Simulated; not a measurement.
# NbRu3 (Pm-3m): further runs

One crystal, NbRu3, is run at these levels: PBE+D3(BJ)-ATM, PBE+D4; tasks: relaxation of cell and atoms.

Program: an electronic-structure code. These are calculated values, not measurements. Logs are shortened: lines on timing, memory, paths and dates and some standing lists are left out, and cuts for length are marked.

**1. The structure**

The structure is cubic, space group Pm-3m (No. 221). The conventional cell has a = 3.885 Å, b = 3.885 Å, c = 3.885 Å, α = 90.00°, β = 90.00°, γ = 90.00°. Ru (site symmetry 4/mmm) is surrounded by 8 Ru at 2.75 Å and 4 Nb at 2.75 Å. Nb (site symmetry m-3m) is surrounded by 12 Ru at 2.75 Å.

The cell comes from a database or a generator and needn't be the stable form of this composition.

**2. Relaxation of cell and atoms, PBE+D3(BJ)-ATM**

input.yaml

```yaml
crystal:
  lattice:
    - [3.88511099, 0.0, 0.0]
    - [0.0, 3.88511099, 0.0]
    - [0.0, 0.0, 3.88511099]
  atoms:
    - { symbol: Ru, position: [0.5, 0.0, 0.5] }
    - { symbol: Ru, position: [0.5, 0.5, 0.0] }
    - { symbol: Ru, position: [0.0, 0.5, 0.5] }
    - { symbol: Nb, position: [0.0, 0.0, 0.0] }
hamiltonian:
  xc: pbe
  pseudopotentials: { kind: paw }
  dispersion: d3bjatm
kpoints:
  mp_grid: { grid: [7, 7, 7] }
scf:
  occupations: { method: fermi_dirac, width: 0.05 }
output:
  forces: true
  stress: true
  eigenvalues: true
relax:
  f_tol: 0.01
  max_steps: 40
  cell: { stress_tol: 0.05 }
```

Potentials or basis: built-in PAW.

Run with:

```console
$ dft run input.yaml --threads 2 --pin off --max-ram 5632MiB --backend cpu --events-out ev --progress --plain --runs-dir out
```

Log:

```text
Warning: RAYON_NUM_THREADS=2 ignored (pool sized by the plan → 2); use --threads N
Engine: dft, aarch64-unknown-linux-gnu
Pseudopotentials: kind: paw
Pseudopotential: Ru, paw, valence charge 16, recommended cutoff 420 eV (normal), Ru.paw
Pseudopotential: Nb, paw, valence charge 13, recommended cutoff 420 eV (normal), Nb.paw
Functional definition: PBE
  parameter kappa = 0.804
  parameter beta = 0.06672455060314922
  exchange = pbe_x(kappa = kappa, mu = beta*pi^2/3)
  correlation = pbe_c(beta = beta)
Crystal: 4 atoms, lattice volume = 58.642 Å³
Basis set: ecut = 420 eV, 1189 PW (Γ), exchange–correlation on 54×54×54 points (8 copies of the dense FFT grid, shifted against one another)
Bands: 37, of which v1, the nominal top of the filled ones, is band 31 counted from 1 (30 counted from 0)
Symmetry: 48 space group operations
Space group: Pm-3m (ITA 221), of the structure as read, at distance tolerance 3.9e-5 Å
k-points: 20 of 343
Non-local potential: Ru, projectors of the file, l = 0: 3, l = 1: 2, l = 2: 2, l = 3: 1
Non-local potential: Nb, projectors of the file, l = 0: 3, l = 1: 2, l = 2: 2, l = 3: 1
PAW form: soft (Blöchl's): semilocal exchange-correlation on the pseudo side does not see the compensation charge
PAW one-centre angular grid: Ru, 590 points (default); XC on 64 Gauss nodes
PAW one-centre angular grid: Nb, 590 points (default); XC on 64 Gauss nodes
Initial density: superposition of atomic densities (neutral atoms: chi_scale 0, normalization atom), corrected by the library's trained network
Initial wavefunctions: pseudopotential atomic-orbital guess
Functional: x = pbe(κ = 0.804, μ = 0.2195149727645171), c = pbe(β = 0.06672455060314922)
SCF iter   1: F=—  HF=-22191.227870 eV  |F-HF|=—  |Δ(HF+E_count)|=         —  Δρ=7.25e-3  dr2=1.66e-2  ethr=1.77e-3  ⟨swp⟩=5.1  Hψ=2449  notcnv=0
preconditioner: auto → Kerker (q_TF=auto, 2.746 Å⁻¹)  [metal: Δε(μ)=0.046 eV  Ē_g=4.567 eV  σ=0.050 eV  W_gap=0.22  n_scr=18 (ndim 8)  ℏωp=26.1 eV  f_vac=0.000  D(μ)=3.82/eV (n_scr^D=32)]
SCF iter   2: F=—  HF=-22191.227201 eV  |F-HF|=—  |Δ(HF+E_count)|=   6.69e-4  Δρ=3.60e-3  dr2=5.20e-3  ethr=2.72e-5  ⟨swp⟩=2.1  Hψ=1256  notcnv=0  defer=1
SCF iter   3: F=—  HF=-22191.226181 eV  |F-HF|=—  |Δ(HF+E_count)|=   1.02e-3  Δρ=5.82e-4  dr2=1.88e-4  ethr=8.53e-6  ⟨swp⟩=2.1  Hψ=1092  notcnv=0  defer=1
SCF iter   4: F=—  HF=-22191.226124 eV  |F-HF|=—  |Δ(HF+E_count)|=   5.73e-5  Δρ=1.34e-4  dr2=7.88e-6  ethr=3.08e-7  ⟨swp⟩=2.0  Hψ=1114  notcnv=0  defer=2
SCF iter   5: F=—  HF=-22191.226084 eV  |F-HF|=—  |Δ(HF+E_count)|=   4.00e-5  Δρ=4.45e-5  dr2=1.35e-6  ethr=1.29e-8  ⟨swp⟩=2.0  Hψ=1093  notcnv=0  defer=2
SCF iter   6: F=-22191.226084 eV  HF=-22191.226084 eV  |F-HF|=8.61e-9  |Δ(HF+E_count)|=   1.67e-7  Δρ=1.00e-5  dr2=3.09e-8  ethr=1.64e-10  ⟨swp⟩=4.8  Hψ=3128  notcnv=0
SCF 1 converged in 6 iterations: F = -22191.226084 eV  dr2 = 3.09e-8
relax step   1: F+E_penalty+E_count = -22191.22608366 eV  Δ(F+E_penalty+E_count) = +0.000e0 eV  max|allowed force component| = 4.099e-29 eV/Å  Δτ_max = 0.0000 Å  P = -3.940 GPa  Ω = 58.642 Å³  (6 SCF iters, dr2 threshold 1.00e-7 eV, accepted)
Crystal: 4 atoms, lattice volume = 56.512 Å³
Basis set: ecut = 420 eV, 1141 PW (Γ), exchange–correlation on 54×54×54 points (8 copies of the dense FFT grid, shifted against one another)
Initial density: handed on by an earlier stage of this run
Initial wavefunctions: those handed on with the density
iter 1 solved again at ethr=7.21e-5 eV; its pass at ethr=3.10e-3 eV (dr2=4.40e-2 eV) is discarded
SCF iter   1: F=—  HF=-22191.215389 eV  |F-HF|=—  |Δ(HF+E_count)|=         —  Δρ=6.09e-3  dr2=4.23e-2  ethr=7.21e-5  ⟨swp⟩=1.1  Hψ=3210  notcnv=0
preconditioner: auto → Kerker (q_TF=auto, 2.763 Å⁻¹)  [metal: Δε(μ)=0.029 eV  Ē_g=4.783 eV  σ=0.050 eV  W_gap=0.14  n_scr=18 (ndim 8)  ℏωp=26.6 eV  f_vac=0.000  D(μ)=3.77/eV (n_scr^D=32)]
SCF iter   2: F=—  HF=-22191.211707 eV  |F-HF|=—  |Δ(HF+E_count)|=   3.68e-3  Δρ=2.95e-3  dr2=1.03e-2  ethr=6.94e-5  ⟨swp⟩=1.0  Hψ=740  notcnv=0
SCF iter   3: F=—  HF=-22191.210583 eV  |F-HF|=—  |Δ(HF+E_count)|=   1.12e-3  Δρ=4.16e-4  dr2=9.49e-5  ethr=1.69e-5  ⟨swp⟩=1.9  Hψ=790  notcnv=0
SCF iter   4: F=—  HF=-22191.210526 eV  |F-HF|=—  |Δ(HF+E_count)|=   5.76e-5  Δρ=6.88e-5  dr2=1.72e-6  ethr=1.56e-7  ⟨swp⟩=2.0  Hψ=1318  notcnv=0
SCF iter   5: F=—  HF=-22191.210525 eV  |F-HF|=—  |Δ(HF+E_count)|=   1.53e-7  Δρ=2.63e-5  dr2=7.78e-7  ethr=2.82e-9  ⟨swp⟩=2.0  Hψ=1275  notcnv=0
[... 34 lines left out ...]
SCF iter   2: F=—  HF=-22191.236486 eV  |F-HF|=—  |Δ(HF+E_count)|=   4.20e-5  Δρ=2.02e-5  dr2=3.47e-8  ethr=2.23e-10  ⟨swp⟩=2.8  Hψ=1458  notcnv=0
SCF iter   3: F=—  HF=-22191.236486 eV  |F-HF|=—  |Δ(HF+E_count)|=   1.31e-8  Δρ=1.33e-6  dr2=2.24e-10  ethr=5.69e-11  ⟨swp⟩=2.2  Hψ=1322  notcnv=0
iter 4 did not close the SCF: its close was put off for the readings that it lacked (scf_convergence_deferred on its scf_iter line)
SCF iter   4: F=-22191.236486 eV  HF=-22191.236486 eV  |F-HF|=7.28e-12  |Δ(HF+E_count)|=  1.60e-10  Δρ=1.80e-7  dr2=1.24e-11  ethr=1.00e-12  ⟨swp⟩=2.5  Hψ=1122  notcnv=0
iter 5 did not close the SCF: its close was put off for the readings that it lacked (scf_convergence_deferred on its scf_iter line)
SCF iter   5: F=-22191.236486 eV  HF=-22191.236486 eV  |F-HF|=3.64e-12  |Δ(HF+E_count)|=  7.28e-12  Δρ=6.09e-8  dr2=8.51e-13  ethr=1.00e-12  ⟨swp⟩=1.0  Hψ=740  notcnv=0
iter 6 did not close the SCF: its close was put off for the readings that it lacked (scf_convergence_deferred on its scf_iter line)
SCF iter   6: F=-22191.236486 eV  HF=-22191.236486 eV  |F-HF|=0.00e0  |Δ(HF+E_count)|=  7.28e-12  Δρ=1.03e-8  dr2=2.93e-14  ethr=1.00e-12  ⟨swp⟩=1.0  Hψ=740  notcnv=0
iter 7 did not close the SCF: its close was put off for the readings that it lacked (scf_convergence_deferred on its scf_iter line)
SCF iter   7: F=-22191.236486 eV  HF=-22191.236486 eV  |F-HF|=3.64e-12  |Δ(HF+E_count)|=    0.00e0  Δρ=3.01e-9  dr2=3.57e-15  ethr=1.00e-12  ⟨swp⟩=1.0  Hψ=740  notcnv=0
SCF iter   8: F=-22191.236486 eV  HF=-22191.236486 eV  |F-HF|=3.64e-12  |Δ(HF+E_count)|=    0.00e0  Δρ=6.37e-10  dr2=1.74e-16  ethr=1.00e-12  ⟨swp⟩=1.9  Hψ=1602  notcnv=0
SCF 5 converged in 8 iterations: F = -22191.236486 eV  dr2 = 1.74e-16
relax step   5: F+E_penalty+E_count = -22191.23648612 eV  Δ(F+E_penalty+E_count) = +3.125e-4 eV  max|allowed force component| = 5.456e-30 eV/Å  Δτ_max = 0.0000 Å  P = +0.011 GPa  Ω = 57.806 Å³  stress off target by 1.06e-2 GPa  SCF on the basis re-selected at this cell (its energy is not comparable with the rows above)  (8 SCF iters)
basis re-selected at this cell: Δ(F+E_penalty+E_count) = +3.125e-4 eV, ΔP = +0.006 GPa vs the last step (what re-selecting the basis moved, of the pressure what is left beyond the Pulay correction that the steps carried, after the strain that the cell walked since its last selection, with what the two solves' SCF thresholds leave and, on support functions, any second-order correction that the steps lacked; it is no measure of the basis error at this ecutwfc). This SCF's stress stands 1.06e-2 GPa from its target on what of the cell is left free (relax.cell.stress_tol is 5.00e-2 GPa) and its largest allowed force component is 5.46e-30 eV/Å (relax.f_tol is 1.00e-2 eV/Å): within both
SCF converged after 8 iterations
Free energy (F): -22191.236486 eV
Harris-Foulkes:  -22191.236486 eV  (|F-HF|=3.64e-12)
Internal energy: -22191.204107 eV  (E = F + TS)
E sigma→0 (E₀):  -22191.220297 eV
Entropy (-TS):   -0.032379 eV (-8.095 meV/atom)
Fermi energy:    22.014879 eV
--- Per-component energies (eV) ---
  E_band       = -229.699535
  E_kinetic    = 1942.805857
  E_local      = -4595.647725  (includes V_loc(G=0)·N_el)
  E_nonlocal   = 1148.866778
  E_hartree    = 1490.639638
  E_xc         = -749.199538
  E_vxc        = -933.279209  (∫ρ·V_xc dr)
  E_paw        = -13456.106701  (= ΣΔE_a)
  E_vpaw       = -773.723986  (= ΣTr[D̂ρ^β])
  E_aug_tail   = -0.000526  (compensation charges beyond the density's cutoff)
  E_ewald      = -7970.229044
  E_disp       = -2.332846  (pairwise vdW)
  E_smearing   = -0.032379  (= −TS)
  E_closure    = -0.000000  (closes the sum)
  Σ components = -22191.236486   (vs F -22191.236486, Δ=0.00e0)
--- Forces (eV/Å), atoms counted from 1 ---
  atom   1  Ru     0.00000000     0.00000000    -0.00000000
  atom   2  Ru     0.00000000    -0.00000000     0.00000000
  atom   3  Ru     0.00000000     0.00000000    -0.00000000
  atom   4  Nb     0.00000000     0.00000000    -0.00000000
  max |Σ_I F_I| component: 1.18e-29 eV/Å
--- Stress (GPa, compression-positive) ---
        0.010604       0.000000      -0.000000
        0.000000       0.010604      -0.000000
       -0.000000      -0.000000       0.010604
  P = ⅓ Tr σ = 0.0106 GPa (0.106 kbar)
--- Band table (eV; the first three rows and the last of 20) ---
  k-point 0: bands = ["-50.5099", "-50.3678", "-50.3678", "-32.7402", "-20.7663", "-20.7663", "-20.7663", "-20.3590", "-20.3590", "-20.3590", "-20.1730", "-20.1730", "-20.1730", "-8.8102", "-8.8102", "-8.8102", "14.7442", "16.2484", "16.2484", "16.3713", "16.8321", "16.8321", "16.8321", "20.1701", "20.1701", "20.1701", "22.4361", "22.4361", "23.7800", "24.2900", "24.2900", "24.2900", "25.6404", "25.6404", "26.0019", "26.0019", "26.0019"]
  k-point 1: bands = ["-50.5036", "-50.3740", "-50.3678", "-32.7407", "-20.7493", "-20.7493", "-20.7374", "-20.3647", "-20.3647", "-20.3611", "-20.2029", "-20.1845", "-20.1845", "-8.8279", "-8.8148", "-8.8148", "15.0306", "16.4391", "16.4690", "16.5619", "16.9569", "17.0410", "17.0410", "19.9530", "20.3191", "20.3191", "22.1941", "22.4834", "23.2352", "23.2352", "23.5141", "24.2908", "24.7387", "25.3438", "25.3438", "25.4145", "25.6979"]
  k-point 2: bands = ["-50.4867", "-50.3908", "-50.3676", "-32.7418", "-20.7053", "-20.7053", "-20.6563", "-20.3843", "-20.3843", "-20.3659", "-20.2863", "-20.2091", "-20.2091", "-8.8675", "-8.8250", "-8.8250", "15.8155", "16.8865", "17.0580", "17.0871", "17.3173", "17.6542", "17.6542", "19.3930", "20.6997", "20.6997", "21.5845", "21.6279", "21.6279", "22.4876", "22.8625", "22.9647", "24.2702", "24.2702", "24.2928", "24.8185", "24.9802"]
  k-point 19: bands = ["-50.4190", "-50.4119", "-50.4119", "-32.7373", "-20.9592", "-20.6795", "-20.6795", "-20.6790", "-20.2371", "-20.2371", "-20.1674", "-20.1674", "-20.1658", "-8.8439", "-8.8360", "-8.8360", "16.6349", "16.7346", "16.7346", "17.0091", "19.5833", "19.5833", "19.8200", "19.8698", "20.1497", "20.1497", "20.5365", "20.5365", "22.2958", "22.4593", "22.4593", "23.1093", "23.8291", "24.4152", "24.4152", "25.3971", "25.3971"]
--- Relaxed structure (4 steps of the walk, 3 accepted, 1 SCFs on fresh bases) ---
  F+E_penalty+E_count = -22191.23648612 eV   max|allowed force component| = 5.456e-30 eV/Å   (the final SCF, on the basis selected at the relaxed cell)
  cell:  # Å, volume = 57.8059 Å³
    - [3.866552944966215, 1.925929944387236e-34, 6.419766481290785e-35]
    - [3.209883240645393e-34, 3.866552944966215, 3.209883240645393e-35]
    - [-1.925929944387236e-34, 3.209883240645393e-35, 3.866552944966215]
  atoms:
    - { symbol: Ru, position: [0.5, -9.82909222136405e-49, 0.5] }
    - { symbol: Ru, position: [0.5, 0.5, -8.846851190405168e-49] }
    - { symbol: Ru, position: [1.4796425435070395e-47, 0.5, 0.5] }
    - { symbol: Nb, position: [-4.203286869298759e-47, -3.683746523023703e-48, 2.935256193644384e-49] }
```

It took 8 s on 2 threads of Arm Neoverse V1, shared host; peak memory 0.36 GiB.

Results:

```
Free energy                            : -22191.2365 eV
Relaxed volume                         : 14.45 Å³/atom
Relaxed cell                           : a = 3.867 Å, b = 3.867 Å, c = 3.867 Å, α = 90.00°, β = 90.00°, γ = 90.00°
Space group after relaxing (to 0.05 Å) : Pm-3m (No. 221)
Energy gained by relaxing              : 2.6 meV/atom
Ionic steps                            : 4
Pressure after relaxing                : 0.0 GPa
Band gap on the k mesh                 : none (metal or under the smearing width)
```

Step by step:
```
step  energy change (eV)  largest force (eV/Å)  volume (Å³)
   1              0.0000                0.0000        58.64
   2             -0.0107                0.0000        57.84
   3             -0.0107                0.0000        57.81
   4             -0.0104                0.0000        57.81
```

Final structure:
```xyz
4
Lattice="3.8666 0.0000 0.0000 0.0000 3.8666 0.0000 0.0000 0.0000 3.8666" Properties=species:S:1:pos:R:3 pbc="T T T"
Ru    1.9333    0.0000    1.9333
Ru    1.9333    1.9333    0.0000
Ru    0.0000    1.9333    1.9333
Nb    0.0000    0.0000    0.0000
```

Levels at points of the mesh, in eV from the Fermi level:
| k point | band 29 | band 30 | band 31 | band 32 | band 33 | band 34 |
| --- | --- | --- | --- | --- | --- | --- |
| (0.00, 0.00, 0.00) | 1.77 | 2.28 | 2.28 | 2.28 | 3.63 | 3.63 |

Caveat: the plane-wave basis is chosen anew once the cell has moved, so the energies of steps on either side of that aren't comparable; pairwise dispersion overbinds metals, which lowers pressure and volume.

**3. Relaxation of cell and atoms, PBE+D4**

input.yaml: that of step 2 with these lines changed.

```diff
@@ -13,3 +13,3 @@
   pseudopotentials: { kind: paw }
-  dispersion: d3bjatm
+  dispersion: d4
 kpoints:
```

Potentials or basis: built-in PAW.

Run with:

```console
$ dft run input.yaml --threads 2 --pin off --max-ram 5632MiB --backend cpu --events-out ev --progress --plain --runs-dir out
```

Run time: 7.9 s. Hardware: 2 threads of Arm Neoverse V1, shared host; peak memory 0.36 GiB.

The run converged. Its results:

* Free energy: -22190.7990 eV
* Relaxed volume: 14.50 Å³/atom
* Relaxed cell: a = 3.871 Å, b = 3.871 Å, c = 3.871 Å, α = 90.00°, β = 90.00°, γ = 90.00°
* Space group after relaxing (to 0.05 Å): Pm-3m (No. 221)
* Energy gained by relaxing: 1.5 meV/atom
* Ionic steps: 4
* Pressure after relaxing: 0.0 GPa
* Band gap on the k mesh: none (metal or under the smearing width)

The path:
```
step  energy change (eV)  largest force (eV/Å)  volume (Å³)
   1              0.0000                0.0000        58.64
   2             -0.0064                0.0000        58.01
   3             -0.0064                0.0000        58.00
   4             -0.0062                0.0000        58.00
```

Final structure:
```
Ru Nb
1.0
     3.87078    0.00000    0.00000
     0.00000    3.87078    0.00000
     0.00000    0.00000    3.87078
Ru Nb
3 1
Cartesian
  1.9354 0.0000 1.9354
  1.9354 1.9354 0.0000
  0.0000 1.9354 1.9354
  0.0000 0.0000 0.0000
```

Levels at points of the mesh, in eV from the Fermi level:
```tsv
k point	band 29	band 30	band 31	band 32	band 33	band 34
(0.00, 0.00, 0.00)	1.76	2.26	2.26	2.26	3.61	3.61
```

Caveat: the plane-wave basis is chosen anew once the cell has moved, so the energies of steps on either side of that aren't comparable; pairwise dispersion overbinds metals, which lowers pressure and volume.
